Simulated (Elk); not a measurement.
# WS2: single point with PBE

WS2, a slab with vacuum:

```
CELL_PARAMETERS angstrom
3.18352 0.00000 0.00000
-1.59176 2.75701 0.00000
0.00000 0.00000 35.06950
ATOMIC_POSITIONS crystal
S 0.66667 0.33333 0.21386
W 0.33333 0.66667 0.25833
S 0.66667 0.33333 0.30280
S 0.66667 0.33333 0.69720
W 0.33333 0.66667 0.74167
S 0.66667 0.33333 0.78614
```

The cell isn't the ideal one: the (0 0 1) slab of WS2, cut from the database cell, not relaxed.

| Item | Value |
| --- | --- |
| Program | Elk 11.2.3 (patched build) |
| Task | single point |
| Functional | PBE |
| Potentials or basis | APW+lo |
| rgkmax | 8 |
| k mesh | 7 × 7 × 1 |
| Occupations | fermi-dirac, width 0.05 eV |
| Spin | no spin polarisation |
| Local orbitals added to the species files | ["S d"] |
| tasks | [0, 33, 43, 53] |
| Muffin-tin radii | W 2.39, S 1.87 bohr |
| gmaxvr | 14 |
| lmaxapw | 9 |
| lmaxo | 8 |
| nrmtscf | 1.5 |
| nempty | 8 |
| epspot | 1e-06 |
| epsengy | 1e-05 |
| maxscl | 120 |
| tforce | yes |
| tshift | no |

The largest force is 0.300 eV/Å, the band gap on the k mesh is 2.11 eV, indirect (least direct gap 2.45 eV) and the work function is 4.77 eV.

Forces in eV/Å, atoms in the order of the input:
```
S    0.000  0.000 -0.300
W    0.000  0.000  0.000
S    0.000  0.000  0.300
S    0.000  0.000 -0.300
W    0.000  0.000  0.000
S    0.000  0.000  0.300
```

Levels at points of the mesh, in eV from the valence-band top:
| k point | band 38 | band 39 | band 40 | band 41 | band 42 | band 43 |
| --- | --- | --- | --- | --- | --- | --- |
| (0.00, 0.00, 0.00) | -1.66 | 0.00 | 0.00 | 2.89 | 2.89 | 2.89 |

Wall time 9.1 min on 8 threads of Arm Neoverse V1, with other jobs on the host, peak memory 2.3 GiB.

Caveat: levels beside a vacuum are less certain in this program; with lmaxo under 10 this program's forces and energies of distorted or low-symmetry cells aren't converged; spin-orbit coupling is left out, which moves the levels of the heavy elements; forces at this basis size can be off by some per cent; some core charge leaks from the spheres.
